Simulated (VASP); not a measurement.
**BiSb under changes of volume**

One of the cells (34.808 Å³/atom); the others are scaled copies at fixed shape and fractional positions:

```
Bi Sb
1.0
     2.24104    1.29386    4.00148
    -2.24104    1.29386    4.00148
     0.00000   -2.58773    4.00148
Bi Sb
1 1
Cartesian
  0.0000 0.0000 2.7846
  0.0000 0.0000 9.2198
```

The cell comes from a database or a generator and needn't be the stable form of this composition.

- Program: VASP 6.6.1
- Functional: PBE
- Potentials or basis: VASP PAW PBE potentials, release 64 (Bi_d, Sb)
- Cutoff: 520 eV
- k mesh: 7 × 7 × 7
- Occupations: fermi-dirac, width 0.05 eV
- Spin: no spin polarisation

| volume (Å³/atom) | energy over the lowest point (meV/atom) | pressure (GPa) | gap on the mesh (eV) | largest force (eV/Å) |
| --- | --- | --- | --- | --- |
| 32.078 | ? | ? | ? | ? |
| 32.761 | 16.60 | 2.9 | 0.30 | 0.364 |
| 33.443 | 6.48 | 1.8 | 0.30 | 0.249 |
| 34.808 | 0.00 | -0.2 | 0.29 | 0.041 |
| 35.491 | 2.68 | -1.1 | 0.28 | 0.053 |
| 36.173 | 8.76 | -1.8 | 0.27 | 0.140 |

What does the run at 32.078 Å³/atom give?

Energy over the lowest point 32.00 meV/atom; pressure 4.3 GPa; gap on the mesh 0.31 eV; largest force 0.487 eV/Å.

Worked out: A Birch-Murnaghan fit of order 3 (a polynomial in V^(-2/3)) to the other rows has its minimum at 34.66 Å³/atom with B0 = V·E''(V) = 46 GPa and B' = 4.7 at fixed shape and positions, which overstates the stiffness. It gives 32.07 meV/atom at 32.078 Å³/atom, against the run's 32.00, and -dE/dV = 4.3 GPa, against 4.3. A straight line through the other rows of the gap, of slope -0.304 eV per unit of ln V, extrapolates to 0.31 eV, against the run's 0.31.

Energies are extrapolated to zero smearing.

Caveats: spin-orbit coupling is left out, which as a rule narrows the gap of such compounds by several tenths of an eV; an odd mesh through Γ misses points on the zone boundary, where band edges often lie.

Cost: 6 timed runs behind this (PBE equation of state; inputs of 2 atoms) took 27 to 31 s of wall time each (median 29 s), on one MPI rank of Intel Xeon Platinum 8559C (Emerald Rapids). Launch command: `mpirun -np 1 vasp_std > vasp.out`. The hosts were shared with other jobs, which can slow a run.
